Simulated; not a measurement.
**TiAu, one cell by several methods**

```
CELL_PARAMETERS angstrom
3.25400 0.00000 0.00000
0.00000 3.25400 0.00000
0.00000 0.00000 3.25400
ATOMIC_POSITIONS crystal
Ti 0.50000 0.50000 0.50000
Au 0.00000 0.00000 0.00000
```

Atoms are numbered in the order listed.

The geometry is COD entry 1510312, unchecked; take it as a test cell.

Spin polarisation is left out, and whether a magnetic state lies lower isn't shown here.

No spin–orbit coupling, which matters for the heavy atoms here.

Methods: DFT, PBEsol, PAW with the program's default frozen-core files, scalar-relativistic; DFT, PBEsol, all-electron LAPW, scalar-relativistic.

For PAW: a Γ-centred 11×11×11 k mesh, Fermi–Dirac smearing of 0.05 eV, cutoff 420 eV, no spin polarisation; the PAW files were made with PBE, and the program remakes their frozen cores for this functional. LAPW targets a basis error of 0.25 meV/atom. The runs share mesh, smearing and spin set-up. Plane-wave (PAW) pressures include the program's estimate of the Pulay term.

Stress and pressure are positive in compression.

Levels count from the Fermi level.

```
                      quantity     PAW    LAPW
                pressure (GPa)   -4.90   -4.92
highest filled level at X (eV)  -0.791  -0.791
  lowest empty level at X (eV)   0.243   0.243
highest filled level at R (eV)  -1.915  -1.916
  lowest empty level at R (eV)   2.197   2.196
highest filled level at Γ (eV)  -4.345  -4.343
  lowest empty level at Γ (eV)   0.273   0.273
```

PAW's pressure differs from the LAPW value by +0.02 GPa.

Run times: of two timed runs behind this (inputs of 2 atoms), the shorter took 4.5 s of wall time and the longer 28 s, on one thread (processor not recorded). The program was a development build.
